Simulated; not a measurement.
Input of a run:

input.yaml

```yaml
crystal:
  lattice:
    - [1.9191307342, 1.108010646, 5.2785132902]
    - [-1.9191307342, 1.108010646, 5.2785132902]
    - [0.0, -2.216021292, 5.2785132902]
  atoms:
    - { symbol: Ca, position: [0.0, 0.0, 0.0] }
    - { symbol: Si, position: [0.19683955, 0.19683955, 0.19683955] }
    - { symbol: Si, position: [0.80316045, 0.80316045, 0.80316045] }
hamiltonian:
  xc: blyp
  pseudopotentials: { kind: paw }
  dispersion: d4
kpoints:
  mp_grid: { grid: [8, 8, 8] }
scf:
  occupations: { method: fermi_dirac, width: 0.02 }
output:
  forces: true
  stress: true
  eigenvalues: true
  write_density: true
  write_potential: true
  elf: true
  volumetric_format: npy
```

Potentials or basis: built-in PAW.

Run with:

```bash
$ dft run input.yaml --threads 2 --pin off --max-ram 5632MiB --backend cpu --events-out ev --progress --plain --runs-dir out
```

(1) Estimate the pressure.

(2) What does it give for the band gap on the k mesh?

## Answers

(1) -0.7 GPa.

(2) none (metal or under the smearing width).

Caveat: pairwise dispersion overbinds metals, which lowers pressure and volume; the PAW data sets come from PBE, with cores solved anew for the run's functional, which leaves a small shift of forces and pressure.

The run behind this (3 atoms in its input) took 1.8 s of wall time on 2 threads of Intel Xeon Platinum 8488C (Sapphire Rapids), with a peak memory of 0.42 GiB. The host was shared with other jobs. The program was a development build.
